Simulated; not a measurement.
Runs of the program on CrCuSe2. It takes space group R3m (No. 160, trigonal). Conventional cell: a = 3.676 Å, b = 3.676 Å, c = 19.370 Å, α = 90.00°, β = 90.00°, γ = 120.00°. Se (site symmetry 3m) is surrounded by 3 Cu at 2.54 Å and 3 Cr at 2.54 Å. Around Se (site symmetry 3m) lie 1 Cu at 2.27 Å and 3 Cr at 2.54 Å. Cu (site symmetry 3m) has 4 Se at 2.27 to 2.54 Å as nearest neighbours. Around Cr (site symmetry 3m) lie 6 Se at 2.54 Å and 1 Cu at 2.79 Å.

```tsv
spin	k mesh	gap on the mesh (eV)	pressure (GPa)	moment (μB)	largest force (eV/Å)
non-collinear, random start	6 × 6 × 6	(a)	-2.7	3.00	0.82
collinear, ferromagnetic start	9 × 9 × 9	0.10	-2.7	3.00	0.81
collinear, random start	9 × 9 × 9	0.10	-2.7	3.00	0.81
off	9 × 9 × 9	none	-8.5	-	(b)
collinear, antiferromagnetic start	9 × 9 × 9	0.10	-2.7	3.00	0.81
collinear, ferrimagnetic start	9 × 9 × 9	0.10	-2.7	3.00	0.81
```

Alike in all rows: task single point; level PBEsol; potentials or basis built-in PAW; cell as given; cutoff (eV) 420; smearing fermi-dirac 0.05 eV.

Problem. Fill in the values left out.

Solution. (a) 0.15; (b) 0.83.

Caveats: the PAW data sets come from PBE, with cores solved anew for the run's functional, which leaves a small shift of forces and pressure; odd divisions of the mesh miss points on the zone boundary, where band edges often lie, so the gap on the mesh can be too wide (some runs).

A k mesh can miss the band edges, and the runs leave out spin-orbit coupling on Se.

A gap of «none» marks a metal or a gap under the smearing width.

Cost: 6 timed runs behind this (PBEsol single point; inputs of 4 atoms) needed 59 s to 2.1 min of wall time each (median 1.7 min), on one thread of Intel Xeon at 2.3 GHz. Launch command: `dft run input.yaml --threads 1 --pin off --max-ram 3584MiB --backend cpu --events-out ev --progress --plain --runs-dir out`. The hosts were shared, so the times are rough. The program was a development build.
